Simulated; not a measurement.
A first try at a convergence test of the plane-wave cutoff of CuI, space group P-3m1, using the program through its Python package.

The script, `ecut_cui.py`:
```python
'''Convergence of CuI with the plane-wave cutoff.'''

import csv

import dft as az


def main() -> None:
    system = (
        az.Lattice.from_parameters(4.128618, 4.128618, 7.478106, alpha=90.0, beta=90.0, gamma=120.0)
        .atom('Cu', [2 / 3, 1 / 3, 0.589952])
        .atom('Cu', [1 / 3, 2 / 3, 0.410048])
        .atom('I', [1 / 3, 2 / 3, 0.754748])
        .atom('I', [2 / 3, 1 / 3, 0.245252])
    )

    base = (
        system.calculation()
        .functional(az.Functional.LDA)
        .kpoints(6, 6, 4)
        .occupations('gaussian', width=0.01)
        .scf(tolerance=1e-10)
        .stress()
    )

    rows = []
    for value in [250, 300, 350, 400]:
        r = base.basis(value).run(nproc=4, threads=1).report
        rows.append((value, r['free_energy_ev'] / len(r['lattice']['sites']), r['n_iterations'], sum(r['stress_gpa'][i][i] for i in range(3)) / 3, r['n_pw']))

    with open('ecut.csv', 'w', newline='') as handle:
        writer = csv.writer(handle)
        writer.writerow(['cutoff (eV)', 'F/atom (eV)', 'iterations', 'P (GPa)', 'plane waves'])
        writer.writerows([round(v, 5) if isinstance(v, float) else v for v in row] for row in rows)

    # differences from the last row
    for row in rows[:-1]:
        shift = 1000 * (row[1] - rows[-1][1])
        print(f'{row[0]}: {shift:+.2f} meV/atom' + ('  (within 1 meV)' if abs(shift) < 1 else ''))


if __name__ == '__main__':
    main()
```

`python ecut_cui.py` gives:
```text
Traceback (most recent call last):
  File "ecut_cui.py", line 43, in <module>
    main()
    ~~~~^^
  File "ecut_cui.py", line 28, in main
    r = base.basis(value).run(nproc=4, threads=1).report
        ~~~~~~~~~~~~~~~~~~~~~^^^^^^^^^^^^^^^^^^^^
TypeError: Calculation.run() got an unexpected keyword argument 'nproc'
```

Find the fault and give the corrected script.

The fault: run() has no such keyword. Mended:

```diff
--- before
+++ after
@@ -27,3 +27,3 @@
     for value in [250, 300, 350, 400]:
-        r = base.basis(value).run(nproc=4, threads=1).report
+        r = base.basis(value).run(threads=1).report
         rows.append((value, r['free_energy_ev'] / len(r['lattice']['sites']), r['n_iterations'], sum(r['stress_gpa'][i][i] for i in range(3)) / 3, r['n_pw']))
```

After the fix:

```console
$ python ecut_cui.py
DeckWarning: basis.ecutwfc = 250 eV is below the records' recommended 420 eV, and the density's cutoff is lower with it unless basis.ecutrho_ratio is high enough to keep the records' density cutoff: compare with a run at a higher cutoff
DeckWarning: basis.ecutwfc = 300 eV is below the records' recommended 420 eV, and the density's cutoff is lower with it unless basis.ecutrho_ratio is high enough to keep the records' density cutoff: compare with a run at a higher cutoff
DeckWarning: basis.ecutwfc = 350 eV is below the records' recommended 420 eV, and the density's cutoff is lower with it unless basis.ecutrho_ratio is high enough to keep the records' density cutoff: compare with a run at a higher cutoff
DeckWarning: basis.ecutwfc = 400 eV is below the records' recommended 420 eV, and the density's cutoff is lower with it unless basis.ecutrho_ratio is high enough to keep the records' density cutoff: compare with a run at a higher cutoff
250: +1654.92 meV/atom
300: +162.65 meV/atom
350: +7.85 meV/atom
```
(Warnings from the package without file and line.)

File `ecut.csv` afterwards:
```csv
cutoff (eV),F/atom (eV),iterations,P (GPa),plane waves
250,-6954.21908,12,-2.97083,1015
300,-6955.71134,10,-3.36174,1287
350,-6955.86614,12,-3.59017,1619
400,-6955.87399,11,-3.60729,2017
```

Caveats:
- Pressure is positive in compression.
- Without a Hubbard U or exact exchange, semilocal functionals often make such 3d compounds metallic or too weakly gapped.
- This cell is a computed structure, which may not be the phase found in nature.
- Shifts are counted from the last row, which is itself no proven limit.
- Finished in 13 s on 1 thread of Intel(R) Xeon(R) Processor @ 2.30GHz (shared host), peak memory 0.57 GiB.
